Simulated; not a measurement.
Zone-centre modes in Cs3IO

Level of theory: DFT PBE, scalar-relativistic, plane waves, PAW. Settings: plane waves to 420 eV, k-mesh 6×6×4 (Γ-centred), Gaussian smearing 0.05 eV. No spin polarisation.

The undisturbed cell (relaxed at this level; it needn't be the usual structure):

```
Cs I O
1.0
     8.30415    0.00000    0.00000
    -4.15208    7.19161    0.00000
     0.00000    0.00000    7.30342
Cs I O
6 2 2
Cartesian
  1.8920 1.0923 5.4776
  2.2601 6.0993 1.8259
  6.4122 1.0923 5.4776
  -2.2601 6.0993 1.8259
  4.1521 5.0069 5.4776
  0.0000 2.1847 1.8259
  4.1521 2.3972 1.8259
  0.0000 4.7944 5.4776
  0.0000 0.0000 3.6517
  0.0000 0.0000 0.0000
```

Harmonic modes by finite displacements of 0.02 Å, without the LO–TO term.

**Question.** At this geometry, is the structure stable against these modes?

**Answer.** Yes: no mode is imaginary beyond 10 cm⁻¹, and only the three translations lie near zero.

**Question.** List the wavenumbers in cm⁻¹.

**Answer.** 0, 0, 0, 23, 25, 27, 31, 31, 31, 35, 35, 39, 39, 49, 49, 54, 54, 62, 62, 68, 68, 81, 89, 104, 135, 135, 166, 238, 238, 296.

Cost: 1 run of about 15 core-minutes, on Arm Neoverse V1 (shared hosts).